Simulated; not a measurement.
Crystal: CaP2Rh2.

```
Rh Ca P
1.0
    -2.00778    2.00778    4.83372
     2.00778   -2.00778    4.83372
     2.00778    2.00778   -4.83372
Rh Ca P
2 1 2
Direct
  0.25000 0.75000 0.50000
  0.75000 0.25000 0.50000
  0.00000 0.00000 0.00000
  0.38447 0.38447 0.00000
  0.61553 0.61553 0.00000
```

The cell is a database's computed one.

Base run:

| Quantity | Value |
| --- | --- |
| Program | unnamed code |
| Functional | PBEsol |
| Potentials or basis | built-in PAW |
| Cutoff | 420 eV (not typed: the program's choice for these potentials) |
| k mesh | 7 × 7 × 7 |
| Occupations | fermi-dirac, width 0.05 eV |
| Spin | no spin polarisation |

Its results: band gap on the k mesh none (metal or under the smearing width); pressure -3.2 GPa; largest force 0.236 eV/Å.

After a change of settings the same cell gave: band gap on the k mesh none (metal or under the smearing width); pressure 2.5 GPa; largest force 0.018 eV/Å. Which change was it?
A. hubbard terms from none to Rh d U = 5 eV; hubbard projectors from none to ortho-atomic (the default)
B. functional from PBEsol to PBE
C. functional from PBEsol to r2SCAN; cutoff from 420 eV (not typed: the program's choice for these potentials) to 500 eV (not typed: the program's choice for these potentials); spin from no spin polarisation to spin-orbit coupling, no magnetisation; potential files from those of the base run to others of the same set

B.

PBE binds less tightly than PBEsol, so the same cell stands under more pressure.

Caveats: the PAW data sets come from PBE, with cores solved anew for the run's functional, which leaves a small shift of forces and pressure (some runs).

Timing: 9 timed runs behind this (inputs of 5 atoms) took 8.8 s to 4.1 min of wall time each (median 11 s), on 2 threads of Arm Neoverse V2. For example: PBE band structure, 9.8 s; r2SCAN band structure with spin-orbit coupling, 4.1 min. Launch command: `dft run input.yaml --threads 2 --pin off --max-ram 5632MiB --backend cpu --events-out ev --progress --plain --runs-dir out`. This isn't a like-for-like benchmark. The hosts were shared, so the times are rough. The program was a development build.
